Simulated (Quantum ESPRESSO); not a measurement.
# MoPt (P-6m2) in Quantum ESPRESSO: equation of state

How stiff is MoPt in PBEsol, and what volume does it want? The cell is scaled to several volumes.

Everything below comes from runs of Quantum ESPRESSO 7.5. Logs are shortened: lines on timing, memory, paths and dates and some standing lists are left out, and cuts for length are marked.

### 1 Starting point

The structure is hexagonal, space group P-6m2 (No. 187). The conventional cell has a = 2.821 Å, b = 2.821 Å, c = 4.527 Å, α = 90.00°, β = 90.00°, γ = 120.00°. Pt (site symmetry -6m2) is surrounded by 6 Mo at 2.79 Å and 6 Pt at 2.82 Å. Mo (site symmetry -6m2) is surrounded by 6 Pt at 2.79 Å and 6 Mo at 2.82 Å.

The cell comes from a database or a generator and needn't be the stable form of this composition.

### 2 Single point, PBEsol, 14.67 Å³/atom

The input, pw.in:

```
&CONTROL
  calculation = 'scf'
  prefix = 'pwscf'
  outdir = './tmp'
  pseudo_dir = './pseudo'
  tprnfor = .true.
  tstress = .true.
  disk_io = 'nowf'
/
&SYSTEM
  ibrav = 0
  nat = 2
  ntyp = 2
  ecutwfc = 45
  ecutrho = 360
  nbnd = 22
  occupations = 'smearing'
  smearing = 'fd'
  degauss = 0.00367493
/
&ELECTRONS
  conv_thr = 4d-10
  electron_maxstep = 120
  mixing_beta = 0.5
/
ATOMIC_SPECIES
Pt   195.0840 pt_pbesol_v1.4.uspp.F.UPF
Mo    95.9500 mo_pbesol_v1.uspp.F.UPF
CELL_PARAMETERS angstrom
   2.7638774491    0.0000000000    0.0000000000
  -1.3819387245    2.3935880838    0.0000000000
   0.0000000000    0.0000000000    4.4346725177
ATOMIC_POSITIONS crystal
Pt     0.3333333333    0.6666666667    0.5000000000
Mo     0.6666666667    0.3333333333    0.0000000000
K_POINTS automatic
11 11 6 0 0 0
```

Potentials or basis: GBRV 1.5 PBEsol.

Started as:

```sh
$ OMP_NUM_THREADS=1 mpirun -n 2 pw.x -nk 2 -in pw.in > pw.out
```

pw.out:

```text
This program is part of the open-source Quantum ESPRESSO suite
     for quantum simulation of materials; please cite
         "P. Giannozzi et al., J. Phys.:Condens. Matter 21 395502 (2009);
         "P. Giannozzi et al., J. Phys.:Condens. Matter 29 465901 (2017);
         "P. Giannozzi et al., J. Chem. Phys. 152 154105 (2020);
     in publications or presentations arising from this work. More details at

     Message from routine setup:
     using ibrav=0 with symmetry is DISCOURAGED, use correct ibrav instead

     K-points division:     npool     =       2
     Subspace diagonalization in iterative solution of the eigenvalue problem:
     a serial algorithm will be used

     G-vector sticks info
     --------------------
     sticks:   dense  smooth     PW     G-vecs:    dense   smooth      PW
     Sum         673     349    109                22887     8051    1449

     Using Slab Decomposition

     bravais-lattice index     =            0
     lattice parameter (alat)  =       5.2230  a.u.
     unit-cell volume          =     197.9823 (a.u.)^3
     number of atoms/cell      =            2
     number of atomic types    =            2
     number of electrons       =        30.00
     number of Kohn-Sham states=           22
     kinetic-energy cutoff     =      45.0000  Ry
     charge density cutoff     =     360.0000  Ry
     scf convergence threshold =      4.0E-10
     mixing beta               =       0.5000
     number of iterations used =            8  plain     mixing
     Exchange-correlation= SLA  PW   PSX  PSC
                           (   1   4  10   8   0   0   0)

     celldm(1)=   5.222971  celldm(2)=   0.000000  celldm(3)=   0.000000
     celldm(4)=   0.000000  celldm(5)=   0.000000  celldm(6)=   0.000000

     crystal axes: (cart. coord. in units of alat)
               a(1) = (   1.000000   0.000000   0.000000 )
               a(2) = (  -0.500000   0.866025   0.000000 )
               a(3) = (   0.000000   0.000000   1.604511 )

     reciprocal axes: (cart. coord. in units 2 pi/alat)
               b(1) = (  1.000000  0.577350 -0.000000 )
               b(2) = (  0.000000  1.154701  0.000000 )
               b(3) = (  0.000000 -0.000000  0.623243 )

     PseudoPot. # 1 for Pt read from file:
     pt_pbesol_v1.4.uspp.F.UPF
     Pseudo is Ultrasoft + core correction, Zval = 16.0
     Generated by new atomic code, or converted to UPF format
     Using radial grid of  985 points,  6 beta functions with:
                l(1) =   0
                l(2) =   0
                l(3) =   1
                l(4) =   1
                l(5) =   2
                l(6) =   2
     Q(r) pseudized with  8 coefficients,  rinner =    1.300   1.300   1.300
                                                       1.300   1.300

     PseudoPot. # 2 for Mo read from file:
     mo_pbesol_v1.uspp.F.UPF
     Pseudo is Ultrasoft + core correction, Zval = 14.0
     Generated by new atomic code, or converted to UPF format
     Using radial grid of  889 points,  6 beta functions with:
                l(1) =   0
                l(2) =   0
                l(3) =   1
                l(4) =   1
                l(5) =   2
                l(6) =   2
     Q(r) pseudized with  6 coefficients,  rinner =    1.000   1.000   1.000
                                                       1.000   1.000

     atomic species   valence    mass     pseudopotential
     Pt               16.00   195.08400     Pt( 1.00)
     Mo               14.00    95.95000     Mo( 1.00)

     12 Sym. Ops. (no inversion) found

   Cartesian axes

     site n.     atom                  positions (alat units)
         1        Pt     tau(   1) = (  -0.0000000   0.5773503   0.8022556  )
         2        Mo     tau(   2) = (   0.5000000   0.2886751   0.0000000  )

     number of k points=    64  Fermi-Dirac smearing, width (Ry)=  0.0037
                       cart. coord. in units 2pi/alat
        k(    1) = (   0.0000000   0.0000000   0.0000000), wk =   0.0027548
        k(    2) = (   0.0000000   0.0000000   0.1038738), wk =   0.0055096
        k(    3) = (   0.0000000   0.0000000   0.2077476), wk =   0.0055096
        k(    4) = (   0.0000000   0.0000000  -0.3116214), wk =   0.0027548
        k(    5) = (   0.0000000   0.1049728   0.0000000), wk =   0.0165289
        k(    6) = (   0.0000000   0.1049728   0.1038738), wk =   0.0330579
[... 56 lines left out ...]
        k(   63) = (   0.2727273   0.5773503   0.2077476), wk =   0.0330579
        k(   64) = (   0.2727273   0.5773503  -0.3116214), wk =   0.0165289

     Dense  grid:    22887 G-vectors     FFT dimensions: (  32,  32,  54)

     Smooth grid:     8051 G-vectors     FFT dimensions: (  24,  24,  36)

     Initial potential from superposition of free atoms

     starting charge      29.4990, renormalised to      30.0000

     negative rho (up, down):  1.857E-01 0.000E+00
     Starting wfcs are   25 randomized atomic wfcs

     Self-consistent Calculation

     iteration #  1     ecut=    45.00 Ry     beta= 0.50
     Davidson diagonalization with overlap
     ethr =  1.00E-02,  avg # of iterations =  4.1

     negative rho (up, down):  1.692E-01 0.000E+00

     total energy              =    -347.66198734 Ry
     estimated scf accuracy    <       4.04187286 Ry

     iteration #  2     ecut=    45.00 Ry     beta= 0.50
     Davidson diagonalization with overlap
     ethr =  1.00E-02,  avg # of iterations =  2.4

     negative rho (up, down):  1.730E-01 0.000E+00

     total energy              =    -348.85510236 Ry
     estimated scf accuracy    <      12.32891969 Ry

     iteration #  3     ecut=    45.00 Ry     beta= 0.50
     Davidson diagonalization with overlap
     ethr =  1.00E-02,  avg # of iterations =  2.0

     negative rho (up, down):  1.747E-01 0.000E+00

     total energy              =    -349.79650986 Ry
     estimated scf accuracy    <       0.67737770 Ry

     iteration #  4     ecut=    45.00 Ry     beta= 0.50
     Davidson diagonalization with overlap
     ethr =  2.26E-03,  avg # of iterations =  2.0

     negative rho (up, down):  1.734E-01 0.000E+00

     total energy              =    -349.90626326 Ry
     estimated scf accuracy    <       0.09608907 Ry

     iteration #  5     ecut=    45.00 Ry     beta= 0.50
     Davidson diagonalization with overlap
     ethr =  3.20E-04,  avg # of iterations =  2.2

     negative rho (up, down):  1.739E-01 0.000E+00

     total energy              =    -349.91953214 Ry
     estimated scf accuracy    <       0.00544819 Ry

     iteration #  6     ecut=    45.00 Ry     beta= 0.50
     Davidson diagonalization with overlap
     ethr =  1.82E-05,  avg # of iterations =  4.8

     negative rho (up, down):  1.738E-01 0.000E+00

     total energy              =    -349.92068579 Ry
     estimated scf accuracy    <       0.00317615 Ry

     iteration #  7     ecut=    45.00 Ry     beta= 0.50
     Davidson diagonalization with overlap
     ethr =  1.06E-05,  avg # of iterations =  1.0

     negative rho (up, down):  1.738E-01 0.000E+00

     total energy              =    -349.92094374 Ry
     estimated scf accuracy    <       0.00003794 Ry

     iteration #  8     ecut=    45.00 Ry     beta= 0.50
     Davidson diagonalization with overlap
     ethr =  1.26E-07,  avg # of iterations =  2.2

     negative rho (up, down):  1.739E-01 0.000E+00

     total energy              =    -349.92094475 Ry
     estimated scf accuracy    <       0.00001292 Ry

     iteration #  9     ecut=    45.00 Ry     beta= 0.50
     Davidson diagonalization with overlap
     ethr =  4.31E-08,  avg # of iterations =  1.0

     negative rho (up, down):  1.739E-01 0.000E+00

     total energy              =    -349.92094602 Ry
     estimated scf accuracy    <       0.00000010 Ry

     iteration # 10     ecut=    45.00 Ry     beta= 0.50
     Davidson diagonalization with overlap
     ethr =  3.38E-10,  avg # of iterations =  4.1

     negative rho (up, down):  1.739E-01 0.000E+00

     total energy              =    -349.92094610 Ry
     estimated scf accuracy    <       0.00000003 Ry

     iteration # 11     ecut=    45.00 Ry     beta= 0.50
     Davidson diagonalization with overlap
     ethr =  1.09E-10,  avg # of iterations =  1.8

     negative rho (up, down):  1.739E-01 0.000E+00

     total energy              =    -349.92094610 Ry
     estimated scf accuracy    <       0.00000003 Ry

     iteration # 12     ecut=    45.00 Ry     beta= 0.50
     Davidson diagonalization with overlap
     ethr =  1.00E-10,  avg # of iterations =  1.0

     negative rho (up, down):  1.739E-01 0.000E+00

     End of self-consistent calculation

          k = 0.0000 0.0000 0.0000 (  1013 PWs)   bands (ev):

   -37.8078 -30.3583 -29.9603 -29.9603 -12.0251 -11.1881 -11.1881  13.4520
    16.4630  19.1711  19.1711  20.6039  20.7233  20.7233  22.4797  22.4797
    23.5324  25.5296  25.5296  32.2636  36.6622  38.7996

          k = 0.0000 0.0000 0.1039 (  1020 PWs)   bands (ev):

   -37.8089 -30.3549 -29.9603 -29.9603 -12.0372 -11.1884 -11.1884  13.7061
    16.5945  19.1235  19.1235  20.3759  20.6496  20.6496  22.6658  22.6658
    22.6885  25.5479  25.5479  33.4859  36.2189  38.8912

          k = 0.0000 0.0000 0.2077 (  1032 PWs)   bands (ev):

   -37.8111 -30.3483 -29.9602 -29.9602 -12.0614 -11.1888 -11.1888  14.2955
    16.9970  19.0478  19.0478  19.6034  20.4839  20.4839  21.4022  23.0980
    23.0980  25.5137  25.5137  35.5352  36.4178  37.8695

          k = 0.0000 0.0000-0.3116 (  1014 PWs)   bands (ev):

   -37.8121 -30.3449 -29.9602 -29.9602 -12.0732 -11.1890 -11.1890  14.6450
    17.4647  18.7819  19.0183  19.0183  20.3962  20.3962  20.9638  23.3538
    23.3538  25.4479  25.4479  36.1638  36.2176  39.6009

          k = 0.0000 0.1050 0.0000 (  1029 PWs)   bands (ev):

   -37.7925 -30.3541 -29.9904 -29.9677 -12.0118 -11.2925 -11.2115  13.7638
    16.6783  18.9436  19.3970  20.3132  20.6011  20.8180  22.2925  22.7595
    22.8666  25.5740  26.6730  32.2272  37.2766  39.1902

          k = 0.0000 0.1050 0.1039 (  1019 PWs)   bands (ev):

   -37.7935 -30.3510 -29.9904 -29.9677 -12.0228 -11.2923 -11.2117  14.0103
    16.8096  18.9198  19.3439  20.1528  20.5072  20.5832  22.3973  22.6375
    22.9017  25.5623  26.2039  33.5100  36.8109  39.3251

          k = 0.0000 0.1050 0.2077 (  1020 PWs)   bands (ev):

   -37.7954 -30.3448 -29.9905 -29.9676 -12.0447 -11.2920 -11.2123  14.5882
    17.2025  18.8643  19.2651  19.5145  19.9453  20.4959  21.8166  23.0408
    23.2807  25.4555  25.6554  35.7973  36.7164  38.3191

          k = 0.0000 0.1050-0.3116 (  1018 PWs)   bands (ev):

   -37.7964 -30.3418 -29.9906 -29.9676 -12.0556 -11.2919 -11.2125  14.9385
    17.6756  18.5414  19.0125  19.2367  19.7738  20.4349  21.5217  23.3429
    23.5319  25.3402  25.4180  36.4646  36.8223  39.7292

          k = 0.0000 0.2099 0.0000 (  1024 PWs)   bands (ev):

   -37.7512 -30.3428 -30.0706 -29.9876 -11.9760 -11.5667 -11.2736  14.6182
    17.1472  18.5568  19.3345  20.0428  20.2961  21.0924  22.1142  22.2467
    23.5667  25.6697  28.6578  32.0656  38.0164  39.4903

          k = 0.0000 0.2099 0.1039 (  1022 PWs)   bands (ev):

   -37.7519 -30.3404 -30.0708 -29.9875 -11.9841 -11.5657 -11.2739  14.8304
    17.2677  18.5473  19.1841  19.9424  20.4123  20.6694  22.0083  22.6457
    23.6253  25.5882  27.5523  33.5109  37.8858  39.0871

          k = 0.0000 0.2099 0.2077 (  1019 PWs)   bands (ev):

   -37.7534 -30.3356 -30.0713 -29.9875 -12.0000 -11.5637 -11.2747  15.3450
    17.5688  18.4154  18.9073  19.8695  19.9724  20.4874  21.8114  23.3061
    23.8732  25.3124  26.1024  35.7154  37.7876  39.0531

          k = 0.0000 0.2099-0.3116 (  1010 PWs)   bands (ev):

   -37.7541 -30.3333 -30.0715 -29.9874 -12.0078 -11.5628 -11.2751  15.6834
    17.7888  18.1453  18.9157  19.5793  19.8610  20.4829  21.6530  23.8389
    24.1225  25.0578  25.3336  36.8842  37.9607  39.0414
[... 267 lines left out ...]
   -37.5992 -30.3018 -30.2643 -30.1508 -12.2018 -11.8438 -11.8174  17.1475
    17.5775  18.2818  18.5055  18.9301  21.1864  22.0218  23.8299  24.3669
    24.9745  27.5981  29.9044  31.7487  34.5292  35.9175

          k = 0.2727 0.4724 0.1039 (   998 PWs)   bands (ev):

   -37.5990 -30.3020 -30.2649 -30.1510 -12.1997 -11.8417 -11.8168  17.1770
    17.6988  18.0516  18.4366  19.1083  21.1560  22.1051  23.8094  23.9946
    24.8798  27.9318  30.1034  32.0236  33.4870  36.7555

          k = 0.2727 0.4724 0.2077 (  1003 PWs)   bands (ev):

   -37.5986 -30.3025 -30.2661 -30.1515 -12.1955 -11.8371 -11.8162  17.2430
    17.5406  18.1047  18.5908  19.0924  21.1061  22.2835  22.9169  23.8336
    25.3128  28.1722  30.1843  32.2658  33.5449  36.2275

          k = 0.2727 0.4724-0.3116 (  1012 PWs)   bands (ev):

   -37.5984 -30.3027 -30.2668 -30.1517 -12.1934 -11.8346 -11.8161  17.2946
    17.3804  18.1899  18.7929  19.0268  21.1239  22.0905  22.5627  23.8789
    25.7885  27.7498  30.4192  32.2586  34.3661  35.3945

          k = 0.2727 0.5774 0.0000 (  1004 PWs)   bands (ev):

   -37.5888 -30.2990 -30.2552 -30.1841 -12.1707 -11.9292 -11.8347  17.0458
    17.6804  18.3109  18.8054  18.8617  21.1108  22.3091  24.0431  24.7066
    24.8635  27.6628  29.3748  30.7376  36.1358  37.1178

          k = 0.2727 0.5774 0.1039 (  1004 PWs)   bands (ev):

   -37.5885 -30.2994 -30.2558 -30.1844 -12.1688 -11.9286 -11.8317  17.1472
    17.7746  18.1961  18.4621  19.0877  21.1471  22.3500  23.8598  24.2094
    24.9587  28.1733  29.6007  31.1761  35.2719  35.7708

          k = 0.2727 0.5774 0.2077 (  1014 PWs)   bands (ev):

   -37.5880 -30.3002 -30.2569 -30.1850 -12.1650 -11.9273 -11.8258  17.3039
    17.8825  18.1404  18.1843  19.1961  21.2037  22.3697  22.9762  23.7651
    25.4106  29.4002  29.6125  32.4846  33.4409  34.8666

          k = 0.2727 0.5774-0.3116 (  1014 PWs)   bands (ev):

   -37.5877 -30.3006 -30.2575 -30.1853 -12.1632 -11.9265 -11.8229  17.4568
    17.5655  18.1662  18.4528  19.1530  21.2586  22.0206  22.8614  23.5637
    25.6655  29.2694  31.2372  31.6613  33.3908  34.5417

     the Fermi energy is    23.2767 ev

!    total energy              =    -349.92094611 Ry
     estimated scf accuracy    <          4.6E-11 Ry
     smearing contrib. (-TS)   =      -0.00073922 Ry
     internal energy E=F+TS    =    -349.92020689 Ry

     The total energy is F=E-TS. E is the sum of the following terms:
     one-electron contribution =     -33.63282872 Ry
     hartree contribution      =      41.13894663 Ry
     xc contribution           =     -75.99367669 Ry
     ewald contribution        =    -281.43264809 Ry

     convergence has been achieved in  12 iterations

     negative rho (up, down):  1.739E-01 0.000E+00

     Forces acting on atoms (cartesian axes, Ry/au):

     atom    1 type  1   force =     0.00000000    0.00000000    0.00000000
     atom    2 type  2   force =     0.00000000    0.00000000    0.00000000

     Total force =     0.000000     Total SCF correction =     0.000000

     Computing stress (Cartesian axis) and pressure

     negative rho (up, down):  1.739E-01 0.000E+00
          total   stress  (Ry/bohr**3)                   (kbar)     P=       54.86
   0.00032022  -0.00000000   0.00000000           47.11       -0.00        0.00
  -0.00000000   0.00032022  -0.00000000           -0.00       47.11       -0.00
   0.00000000   0.00000000   0.00047842            0.00        0.00       70.38

=------------------------------------------------------------------------------=
   JOB DONE.
=------------------------------------------------------------------------------=
```

Wall time 12 s (2 MPI ranks of Arm Neoverse V2, shared host); peak memory 0.2 GiB.

What came out:

| Property | Result |
| --- | --- |
| Free energy | -4760.9170 eV |
| Pressure | 5.5 GPa |
| Band gap on the k mesh | none (metal or under the smearing width) |

### 3 Single point, PBEsol, 14.98 Å³/atom

Edit pw.in of step 2 so:

```diff
@@ -29,5 +29,5 @@
 CELL_PARAMETERS angstrom
-   2.7638774491    0.0000000000    0.0000000000
-  -1.3819387245    2.3935880838    0.0000000000
-   0.0000000000    0.0000000000    4.4346725177
+   2.7833420161    0.0000000000    0.0000000000
+  -1.3916710080    2.4104448933    0.0000000000
+   0.0000000000    0.0000000000    4.4659036349
 ATOMIC_POSITIONS crystal
```

Potentials or basis: GBRV 1.5 PBEsol.

Started as:

```sh
$ OMP_NUM_THREADS=1 mpirun -n 2 pw.x -nk 2 -in pw.in > pw.out
```

Wall time 13 s (2 MPI ranks of Arm Neoverse V2, shared host); peak memory 0.2 GiB.

The run converged. Its results:

| Item | Value |
| --- | --- |
| Free energy | -4760.9276 eV |
| Pressure | -1.0 GPa |
| Band gap on the k mesh | none (metal or under the smearing width) |

### 4 Single point, PBEsol, 15.29 Å³/atom

Edit pw.in of step 3 so:

```diff
@@ -29,5 +29,5 @@
 CELL_PARAMETERS angstrom
-   2.7833420161    0.0000000000    0.0000000000
-  -1.3916710080    2.4104448933    0.0000000000
-   0.0000000000    0.0000000000    4.4659036349
+   2.8025380848    0.0000000000    0.0000000000
+  -1.4012690424    2.4270691765    0.0000000000
+   0.0000000000    0.0000000000    4.4967039436
 ATOMIC_POSITIONS crystal
```

Started as:

```sh
$ OMP_NUM_THREADS=1 mpirun -n 2 pw.x -nk 2 -in pw.in > pw.out
```

Wall time 13 s (2 MPI ranks of Arm Neoverse V2, shared host); peak memory 0.2 GiB.

Results (log left out):

* Free energy: -4760.9144 eV
* Pressure: -6.8 GPa
* Band gap on the k mesh: none (metal or under the smearing width)

### 5 Single point, PBEsol, 15.61 Å³/atom

Edit pw.in of step 4 so:

```diff
@@ -29,5 +29,5 @@
 CELL_PARAMETERS angstrom
-   2.8025380848    0.0000000000    0.0000000000
-  -1.4012690424    2.4270691765    0.0000000000
-   0.0000000000    0.0000000000    4.4967039436
+   2.8214747274    0.0000000000    0.0000000000
+  -1.4107373637    2.4434687900    0.0000000000
+   0.0000000000    0.0000000000    4.5270880000
 ATOMIC_POSITIONS crystal
```

Started as:

```sh
$ OMP_NUM_THREADS=1 mpirun -n 2 pw.x -nk 2 -in pw.in > pw.out
```

Run time: 13 s. Hardware: 2 MPI ranks of Arm Neoverse V2, shared host; peak memory 0.2 GiB.

The run converged. Its results:

```
Free energy            : -4760.8800 eV
Pressure               : -11.9 GPa
Band gap on the k mesh : none (metal or under the smearing width)
```

(Part 1 of 2 ends here.)
